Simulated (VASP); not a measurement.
Write the native input for VASP 6.6.1 that does the following.

```
Task                   : band structure
Functional             : BLYP
Potentials or basis    : VASP PAW PBE potentials, release 64 (Ir, Ca_sv, Si)
Cutoff                 : 520 eV
k mesh                 : 7 × 7 × 7
Occupations            : fermi-dirac, width 0.05 eV
Spin                   : no spin polarisation
Further INCAR settings : ALGO = Normal; EDIFF = 1e-06; NBANDS = 24
```

Crystal: CaSi3Ir.

```xyz
5
Lattice="-2.0945 2.0945 4.9433 2.0945 -2.0945 4.9433 2.0945 2.0945 -4.9433" Properties=species:S:1:pos:R:3 pbc="T T T"
Ir    0.0000    0.0000    6.3978
Ca    0.0000    0.0000    9.8863
Si    0.0000    2.0945    2.5610
Si    2.0945    0.0000    2.5610
Si    0.0000    0.0000    4.0431
```

The cell is a database's computed one.

These files were run (other wordings do the same):

POSCAR

```
CaSi3Ir
1.0
   -2.0945033000      2.0945033000      4.9432824400
    2.0945033000     -2.0945033000      4.9432824400
    2.0945033000      2.0945033000     -4.9432824400
Ir Ca Si
1 1 3
Direct
    0.6471182400      0.6471182400      0.0000000000
    0.9999746500      0.9999746500      0.0000000000
    0.7590425900      0.2590425900      0.5000000000
    0.2590425900      0.7590425900      0.5000000000
    0.4089519400      0.4089519400      0.0000000000
```

INCAR.step1

```
SYSTEM = CaSi3Ir
AGGAC    = 1.0          
AGGAX    = 1.0          
ALDAC    = 0.0          
ALDAX    = 1.0          
ALGO     = Normal         ! electronic algorithm
EDIFF    = 1E-6           ! SCF threshold, eV
ENCUT    = 520            ! plane-wave cutoff, eV
GGA      = B5             ! functional
ISIF     = 2              ! what is computed and relaxed
ISMEAR   = -1             ! smearing method
LASPH    = .True.         ! aspherical terms in the spheres
LCHARG   = .True.         ! write CHGCAR
LMAXMIX  = 4              ! l up to which the mixer works
LREAL    = .False.        ! projectors in reciprocal space
LWAVE    = .False.        ! write WAVECAR
NBANDS   = 24             ! bands
NELM     = 60             ! most SCF steps
PREC     = Accurate       ! precision mode
SIGMA    = 0.05           ! smearing width, eV
```

KPOINTS.step1

```
k-points
0
Gamma
  7 7 7
  0 0 0
```

INCAR.step2

```
SYSTEM = CaSi3Ir
AGGAC    = 1.0          
AGGAX    = 1.0          
ALDAC    = 0.0          
ALDAX    = 1.0          
ALGO     = Normal         ! electronic algorithm
EDIFF    = 1E-6           ! SCF threshold, eV
ENCUT    = 520            ! plane-wave cutoff, eV
GGA      = B5             ! functional
ICHARG   = 11             ! starting density
ISIF     = 2              ! what is computed and relaxed
ISMEAR   = 0              ! smearing method
LASPH    = .True.         ! aspherical terms in the spheres
LCHARG   = .False.        ! write CHGCAR
LMAXMIX  = 4              ! l up to which the mixer works
LREAL    = .False.        ! projectors in reciprocal space
LWAVE    = .False.        ! write WAVECAR
NBANDS   = 24             ! bands
NELM     = 60             ! most SCF steps
PREC     = Accurate       ! precision mode
SIGMA    = 0.05           ! smearing width, eV
```

KPOINTS.step2

```
path GXYSGZS1NPY1Z,XP
10
line-mode
reciprocal
 0.0000000000  0.0000000000  0.0000000000  G
 0.0000000000  0.0000000000  0.5000000000  X

 0.0000000000  0.0000000000  0.5000000000  X
-0.0897638047  0.0897638047  0.5000000000  Y

-0.0897638047  0.0897638047  0.5000000000  Y
-0.2948819023  0.2948819023  0.2948819023  S

-0.2948819023  0.2948819023  0.2948819023  S
 0.0000000000  0.0000000000  0.0000000000  G

 0.0000000000  0.0000000000  0.0000000000  G
 0.5000000000  0.5000000000 -0.5000000000  Z

 0.5000000000  0.5000000000 -0.5000000000  Z
 0.2948819023  0.7051180977 -0.2948819023  S1

 0.2948819023  0.7051180977 -0.2948819023  S1
 0.0000000000  0.5000000000  0.0000000000  N

 0.0000000000  0.5000000000  0.0000000000  N
 0.2500000000  0.2500000000  0.2500000000  P

 0.2500000000  0.2500000000  0.2500000000  P
 0.5000000000  0.5000000000 -0.0897638047  Y1

 0.5000000000  0.5000000000 -0.0897638047  Y1
 0.5000000000  0.5000000000 -0.5000000000  Z

 0.0000000000  0.0000000000  0.5000000000  X
 0.2500000000  0.2500000000  0.2500000000  P
```

Potentials or basis: VASP PAW PBE potentials, release 64 (Ir, Ca_sv, Si).

Command:

```console
$ cat potpaw_PBE.64/Ir/POTCAR potpaw_PBE.64/Ca_sv/POTCAR potpaw_PBE.64/Si/POTCAR > POTCAR
$ cp INCAR.step1 INCAR
$ cp KPOINTS.step1 KPOINTS
$ mpirun -np 1 vasp_std > vasp.out
$ cp INCAR.step2 INCAR
$ cp KPOINTS.step2 KPOINTS
$ mpirun -np 1 vasp_std > vasp.out
```

Results of the run:

```
Band gap along the path : none (metal or under the smearing width)
```

Caveat: the log is that of the step along the path at fixed density, whose energy, stress, charges and moments have no meaning; spin-orbit coupling is left out, which moves the levels of the heavy elements.

Run time: 5.6 min on 1 thread of AMD EPYC 9R45 (Zen 5), on a shared host, peak memory 0.43 GiB.
